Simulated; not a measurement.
All numbers below come from an electronic-structure code, DFT PBE, scalar-relativistic, plane waves, PAW. Settings: cutoff 420 eV, Γ-centred meshes spaced at most about 0.3 Å⁻¹, and about 0.25 Å⁻¹ or finer for metals (2π included), Gaussian smearing. No spin polarisation.

All energies are static (0 K, no zero-point motion).

Task: Order these relaxed structures of MoPt2 by energy, lowest first, with the energy over the lowest of them.
A.

```
CELL_PARAMETERS angstrom
-1.36039 2.32277 3.81887
1.36039 -2.32277 3.81887
1.36039 2.32277 -3.81887
ATOMIC_POSITIONS crystal
Mo 0.00000 0.00000 0.00000
Pt 0.68469 0.18469 0.50000
Pt 0.31531 0.81531 0.50000
```

B.

```
CELL_PARAMETERS angstrom
3.84825 0.00000 0.00000
0.00000 3.84825 0.00000
0.00000 0.00000 6.63438
ATOMIC_POSITIONS crystal
Mo 0.00000 0.50000 0.69215
Mo 0.50000 0.00000 0.30785
Pt 0.00000 0.00000 0.00000
Pt 0.50000 0.50000 0.00000
Pt 0.00000 0.50000 0.31535
Pt 0.50000 0.00000 0.68465
```

C.

```
CELL_PARAMETERS angstrom
-1.38939 1.98707 4.17997
1.38939 -1.98707 4.17997
1.38939 1.98707 -4.17997
ATOMIC_POSITIONS crystal
Mo 0.00000 0.00000 0.00000
Pt 0.33682 0.33682 0.00000
Pt 0.66318 0.66318 0.00000
```

D.

```
CELL_PARAMETERS angstrom
4.48373 0.00000 0.00000
-2.24187 3.88303 0.00000
0.00000 0.00000 2.69311
ATOMIC_POSITIONS crystal
Mo 0.00000 0.00000 0.00000
Pt 0.33333 0.66667 0.50000
Pt 0.66667 0.33333 0.50000
```

Result: C (0 meV/atom), D (176 meV/atom), A (273 meV/atom), B (323 meV/atom). Forms: C Immm; D P6/mmm; A Immm; B Cu2Sb type, P4/nmm. Counting all near atoms (those within 1.25 times the shortest distance at each site; a slash parts the counts of unlike sites): C has Mo 12, Pt 12; D has Mo 14, Pt 11; A has Mo 10, Pt 11; B has Mo 9, Pt 9/12. Origin: A, B and D, invented; C, reached from a cell as deposited in COD, among other starts.

These runs have no spin–orbit coupling, which can matter for Pt. Cells relaxed within their symmetry can be saddle points. Some candidate types were left out of the draw beforehand, so a known form may be missing.
